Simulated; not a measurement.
**Property card for WN2**

Computed with DFT PBE+D3(BJ), scalar-relativistic, plane waves, PAW.

Plane waves to 420 eV, a k mesh through Γ of 15×15×15 on the computed 3-atom cell and Gaussian smearing (0.01 eV); no spin polarisation.

The structure is relaxed at this level of theory with its symmetry kept. Whether it is the stable form of this composition wasn't checked.

Symmetry: R-3m, No. 166, trigonal system. Conventional cell: a = 3.006 Å, b = 3.006 Å, c = 14.210 Å, α = 90.00°, β = 90.00°, γ = 120.00°. W (site symmetry -3m) is surrounded by 6 N at 2.02 Å. N (site symmetry 3m) is surrounded by 3 W at 2.02 Å.

- Volume per atom: 83.4 bohr³
- Kohn–Sham band gap: 0.07 eV, indirect from (-0.115, -0.003, 0.109) to Γ (the valley at (0.036, 0.036, 0.036) lies within 0.03 eV, so the order isn't resolved)
- Löwdin character of the top 1 eV of the valence band: N 2p 93 %
- Löwdin character of the lowest 1 eV of the conduction band: W 5d 65 %, N 2p 29 %
- Electron masses at the edge by Cartesian direction of the standard setting (m_e; degenerate bands sorted by energy; no spin-orbit coupling): x: 0.073, 0.064; y: 0.073, 0.065; z: 17, 17
- Hole masses at the edge by Cartesian direction of the standard setting (m_e; degenerate bands sorted by energy; no spin-orbit coupling): x: 0.64; y: 0.68; z: 0.97
- Electronic dielectric constant xx, yy, zz of the standard setting (independent particles): 32.3, 32.3, 9.5
- Bader charges (e): W (1 in the cell) 2.51, N (2 in the cell) -1.25

Spin-orbit coupling is left out, which matters for the bands of heavy elements. An odd mesh misses points on the zone edge, so a gap read on it can be too wide.

Time and hardware: 11 of the runs behind this (inputs of 3 atoms) took 5.9 s to 3.4 min of wall time each (median 38 s), on one thread of Intel Xeon 6975P-C (Granite Rapids). Of these: PBE+D3(BJ) cell relaxation, 37 s; PBE+D3(BJ) fixed-volume relaxation (7 runs), 30 to 49 s each; PBE+D3(BJ) single point, 47 s. Each time covers all that its run computed. The hosts were shared, so the times are rough. The program was a development build.
